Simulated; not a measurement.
## AlN (P6_3mc), zone-centre modes

These are results of DFT PBE, scalar-relativistic, plane waves, PAW, not measurements. The runs took a 420 eV cutoff, a Γ-centred 8×8×8 mesh and Gaussian smearing (0.05 eV). No spin polarisation.

Zero of the scan (relaxed at this level):

```
Al N
1.0
    -3.13024    0.00000    0.00000
     0.00000    5.42173    0.00000
     1.56512   -2.71087   -5.01798
Al N
4 4
Direct
  0.99914 0.33247 0.99827
  0.49914 0.83247 0.99827
  0.24914 0.91580 0.49827
  0.74914 0.41580 0.49827
  0.80836 0.14170 0.61673
  0.30836 0.64170 0.61673
  0.05836 0.72503 0.11673
  0.55836 0.22503 0.11673
```

Harmonic modes by finite displacements of 0.02 Å, without the LO–TO term. The cell doubles the primitive one, so its zone centre also holds the primitive cell's point q = (0, 1/2, 1/2).

Q: At this geometry, is the structure stable against these modes?

A: Yes: no mode is imaginary beyond 10 cm⁻¹, and only the three translations lie near zero.

Q: List the wavenumbers in cm⁻¹.

A: 0, 0, 0, 236, 237, 266, 266, 293, 293, 536, 555, 555, 594, 635, 635, 643, 643, 648, 648, 652, 652, 705, 708, 708.

Cost: 1 run of about 3.9 core-minutes, on Arm Neoverse V1 (shared hosts).